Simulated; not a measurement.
Two inputs for SiPbO3

This input was run with an electronic-structure code:

```yaml
crystal:
  lattice:
    - [11.23, 0.0, 0.0]
    - [0.0, 7.08, 0.0]
    - [-6.3904403207, 0.0, 11.2643802364]
  atoms:
    - { symbol: Si, position: [0.5359, 0.8746, 0.1539] }
    - { symbol: Si, position: [0.4641, 0.8746, 0.3461] }
    - { symbol: Si, position: [0.4641, 0.1254, 0.8461] }
    - { symbol: Si, position: [0.5359, 0.1254, 0.6539] }
    - { symbol: Si, position: [0.8622, 0.593, 0.3914] }
    - { symbol: Si, position: [0.1378, 0.593, 0.1086] }
    - { symbol: Si, position: [0.1378, 0.407, 0.6086] }
    - { symbol: Si, position: [0.8622, 0.407, 0.8914] }
    - { symbol: Si, position: [0.2494, 0.8176, 0.9616] }
    - { symbol: Si, position: [0.7506, 0.8176, 0.5384] }
    - { symbol: Si, position: [0.7506, 0.1824, 0.0384] }
    - { symbol: Si, position: [0.2494, 0.1824, 0.4616] }
    - { symbol: Pb, position: [0.1292, 0.9333, 0.6739] }
    - { symbol: Pb, position: [0.8708, 0.9333, 0.8261] }
    - { symbol: Pb, position: [0.8708, 0.0667, 0.3261] }
    - { symbol: Pb, position: [0.1292, 0.0667, 0.1739] }
    - { symbol: Pb, position: [0.4373, 0.6143, 0.8469] }
    - { symbol: Pb, position: [0.5627, 0.6143, 0.6531] }
    - { symbol: Pb, position: [0.5627, 0.3857, 0.1531] }
    - { symbol: Pb, position: [0.4373, 0.3857, 0.3469] }
    - { symbol: Pb, position: [0.801, 0.6959, 0.0999] }
    - { symbol: Pb, position: [0.199, 0.6959, 0.4001] }
    - { symbol: Pb, position: [0.199, 0.3041, 0.9001] }
    - { symbol: Pb, position: [0.801, 0.3041, 0.5999] }
    - { symbol: O, position: [0.0, 0.5, 0.5] }
    - { symbol: O, position: [0.0, 0.5, 0.0] }
    - { symbol: O, position: [0.5, 0.7751, 0.25] }
    - { symbol: O, position: [0.5, 0.2249, 0.75] }
    - { symbol: O, position: [0.8158, 0.7542, 0.4576] }
    - { symbol: O, position: [0.1842, 0.7542, 0.0424] }
    - { symbol: O, position: [0.1842, 0.2458, 0.5424] }
    - { symbol: O, position: [0.8158, 0.2458, 0.9576] }
    - { symbol: O, position: [0.3838, 0.9403, 0.0419] }
    - { symbol: O, position: [0.6162, 0.9403, 0.4581] }
    - { symbol: O, position: [0.6162, 0.0597, 0.9581] }
    - { symbol: O, position: [0.3838, 0.0597, 0.5419] }
    - { symbol: O, position: [0.6001, 0.7125, 0.1071] }
    - { symbol: O, position: [0.3999, 0.7125, 0.3929] }
    - { symbol: O, position: [0.3999, 0.2875, 0.8929] }
    - { symbol: O, position: [0.6001, 0.2875, 0.6071] }
    - { symbol: O, position: [0.6374, 0.0558, 0.2132] }
    - { symbol: O, position: [0.3626, 0.0558, 0.2868] }
    - { symbol: O, position: [0.3626, 0.9442, 0.7868] }
    - { symbol: O, position: [0.6374, 0.9442, 0.7132] }
    - { symbol: O, position: [0.8995, 0.7065, 0.3036] }
    - { symbol: O, position: [0.1005, 0.7065, 0.1964] }
    - { symbol: O, position: [0.1005, 0.2935, 0.6964] }
    - { symbol: O, position: [0.8995, 0.2935, 0.8036] }
    - { symbol: O, position: [0.2501, 0.5735, 0.671] }
    - { symbol: O, position: [0.7499, 0.5735, 0.829] }
    - { symbol: O, position: [0.7499, 0.4265, 0.329] }
    - { symbol: O, position: [0.2501, 0.4265, 0.171] }
    - { symbol: O, position: [0.289, 0.6272, 0.9159] }
    - { symbol: O, position: [0.711, 0.6272, 0.5841] }
    - { symbol: O, position: [0.711, 0.3728, 0.0841] }
    - { symbol: O, position: [0.289, 0.3728, 0.4159] }
    - { symbol: O, position: [0.1399, 0.9503, 0.8538] }
    - { symbol: O, position: [0.8601, 0.9503, 0.6462] }
    - { symbol: O, position: [0.8601, 0.0497, 0.1462] }
    - { symbol: O, position: [0.1399, 0.0497, 0.3538] }
kpoints:
  mp_grid: { grid: [2, 3, 2] }
scf:
  occupations: { method: methfessel_paxton, width: 0.001 }
hamiltonian:
  xc: pbe
  pseudopotentials: { kind: paw }
output:
  forces: true
  stress: true
  populations: true
  efg: { quadrupole_moments_barn: { O: -0.02558 }, contact_densities: true }
```

It converged. Of its output the block on the nuclei alone is shown, without the SCF iterations, energies, forces and stress (one atom of each set, the first 14 sets):

```
--- PAW observables at the nuclei: V_zz in 10²¹ V/m², potentials from the cell's mean, atoms counted from 1 ---
  atom   1  Si V_zz =    +2.319071   η = 0.5167   by run symmetry: allowed
            electrostatic potential = -1359.685442 V   contact ρ = 12802.660086 e/Å³
  atom   5  Si V_zz =    +2.851938   η = 0.8836   by run symmetry: allowed
            electrostatic potential = -1359.637111 V   contact ρ = 12802.165373 e/Å³
  atom   9  Si V_zz =    +1.256536   η = 0.7229   by run symmetry: allowed
            electrostatic potential = -1359.986248 V   contact ρ = 12802.470669 e/Å³
  atom  13  Pb V_zz =   -35.627430   η = 0.9424   by run symmetry: allowed
            electrostatic potential = -17476.517525 V   contact ρ = 16532694.914037 e/Å³
  atom  17  Pb V_zz =   -34.010853   η = 0.3300   by run symmetry: allowed
            electrostatic potential = -17477.222371 V   contact ρ = 16532617.902706 e/Å³
  atom  21  Pb V_zz =   -25.657033   η = 0.6337   by run symmetry: allowed
            electrostatic potential = -17476.861277 V   contact ρ = 16532731.295977 e/Å³
  atom  25  O  V_zz =    +9.418946   η = 0.0975   by run symmetry: allowed   C_q = -5.8258 MHz
            electrostatic potential = -623.408319 V   contact ρ = 2153.406961 e/Å³
  atom  27  O  V_zz =    +7.709232   η = 0.6528   by run symmetry: allowed   C_q = -4.7683 MHz
            electrostatic potential = -623.607991 V   contact ρ = 2154.652440 e/Å³
  atom  29  O  V_zz =    +8.724896   η = 0.2716   by run symmetry: allowed   C_q = -5.3965 MHz
            electrostatic potential = -623.380478 V   contact ρ = 2153.744202 e/Å³
  atom  33  O  V_zz =    +8.103583   η = 0.4628   by run symmetry: allowed   C_q = -5.0122 MHz
            electrostatic potential = -623.565859 V   contact ρ = 2154.418079 e/Å³
  atom  37  O  V_zz =    +4.872673   η = 0.8472   by run symmetry: allowed   C_q = -3.0139 MHz
            electrostatic potential = -624.206295 V   contact ρ = 2156.764284 e/Å³
  atom  41  O  V_zz =    -6.078864   η = 0.9088   by run symmetry: allowed   C_q = +3.7599 MHz
            electrostatic potential = -624.118441 V   contact ρ = 2156.749953 e/Å³
  atom  45  O  V_zz =    +4.392183   η = 0.7187   by run symmetry: allowed   C_q = -2.7167 MHz
            electrostatic potential = -623.894006 V   contact ρ = 2156.700993 e/Å³
  atom  49  O  V_zz =    +5.849314   η = 0.3163   by run symmetry: allowed   C_q = -3.6179 MHz
            electrostatic potential = -624.368938 V   contact ρ = 2156.769150 e/Å³
```

Problem. Can these gradients be trusted, and how do they compare with a run on standard settings?

Solution. They agree with the standard run. Against the standard input the change is `scf.occupations.method`: fermi_dirac → methfessel_paxton; `scf.occupations.width`: 0.02 → 0.001. A site carries the number of its first atom; V_zz in 10²¹ V/m².

```
site  atom  V_zz standard  η standard  V_zz here  η here
 Si5     5           2.85        0.88       2.85    0.88
 Si9     9           1.26        0.72       1.26    0.72
Pb13    13          -35.6        0.94      -35.6    0.94
Pb17    17          -34.0        0.33      -34.0    0.33
Pb21    21          -25.7        0.63      -25.7    0.63
 O29    29           8.72        0.27       8.72    0.27
 O33    33           8.10        0.46       8.10    0.46
 O37    37           4.87        0.85       4.87    0.85
 O45    45           4.39        0.72       4.39    0.72
 O49    49           5.85        0.32       5.85    0.32
 O53    53          -5.15        0.73      -5.15    0.73
 O57    57           4.31        0.73       4.31    0.73
```

All printed values agree. The table leaves out 4 of the 16 sites, with |V_zz| up to 9.42; their tensors move by 0.01 at most along any direction. The gap of 3.3 eV is far wider than the smearing, so the levels stay full or empty whatever the smearing's form; with a small gap this would fail. SCF iterations: 9 and 9.

On the reference run: At this cell the principal stresses reach 6 GPa in size with PBE, which can matter for small gradients. The largest force is 1.9 eV/Å, so the atoms aren't at the calculated equilibrium and relaxing them would move these values. Spin–orbit coupling is left out, which by the program's warning shifts gradients at and beside heavy atoms such as Pb by some per cent, and by up to a factor of two.

Of two timed runs behind this (inputs of 60 atoms), the shorter took 46 s of wall time and the longer 48 s, on 4 threads of Intel Xeon Platinum 8488C (Sapphire Rapids). Launch command: `dft run input.yaml --threads 4 --pin off --max-ram 8192MiB --backend cpu --events-out ev --progress --plain --runs-dir out`. The hosts were shared, so the times are rough. The program was a development build.
